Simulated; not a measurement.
Free-standing sheet of NiO₂, cell area 6.844 Å²:

```xyz
3
Lattice="2.8112 0.0000 0.0000 -1.4056 2.4345 0.0000 0.0000 0.0000 29.7663" Properties=species:S:1:pos:R:3 pbc="T T F"
O     1.4056    2.4181   13.9376
Ni    0.0000    1.6066   14.8832
O     1.4056    0.7951   15.8288
```

All numbers below come from DFT PBE+D3(BJ), scalar-relativistic, plane waves, PAW. Settings: cutoff 420 eV, Γ-centred mesh 12×12×1 on the computed 3-atom cell, Gaussian smearing of 0.02 eV; no spin polarisation. No periodic images along c.

In an external field along +c, atoms held, its energy changes by -2.311 meV a cell at +0.2 V/Å and by -2.311 meV at −0.2 V/Å.

Q: What dipole and polarisability along c does the sheet have?

A: ΔE = −pF − αF²/2. The odd part gives p = −[ΔE(+F) − ΔE(−F)]/(2F) = 0.0000 e·Å a cell (none within the accuracy). The even part gives α = −[ΔE(+F) + ΔE(−F)]/F² = 0.1155 e·Å²/V.

Q: What thickness does that polarisability stand for?

A: α/(ε0·A) = 0.1155 × 180.95/6.844 = 3.06 Å. For a slab of thickness t and dielectric constant ε this equals t(1 − 1/ε), so it is the thickness over which the sheet would screen the field wholly.

Q: Predict the energy change at +0.35 V/Å.

A: −p·0.35 − α·0.35²/2 = -7.08 meV; the calculation gives -7.08 meV, so the response is still linear.

Cost: 4 runs of about 1.2 core-minutes in all, on Intel Xeon 6975P-C (Granite Rapids), Arm Neoverse V2 (shared hosts).

The vanishing dipole follows from symmetry: the coordinates place Ni at an inversion centre between the two oxygen planes, so their opposing Ni–O bond dipoles cancel. Inversion also removes the cubic term in the field energy, leaving a quartic term as the first possible departure from linear response. The agreement at +0.35 V/Å shows that this term is negligible there.

The induced dipole comes from a shift of electron density across the covalent Ni–O framework, probably with a large share from the polarisable oxygen 2p density at the two surfaces. The screening length of 3.06 Å exceeds the spacing between the outer oxygen nuclei, as expected when the electron cloud extends beyond them. In the slab picture it is a lower bound on the dielectric thickness, since a finite ε requires a larger t. Because depolarisation makes the perpendicular response depend mainly on thickness once ε is large, the value is a poor guide to the band gap and cannot by itself tell an insulating sheet from a metallic one.
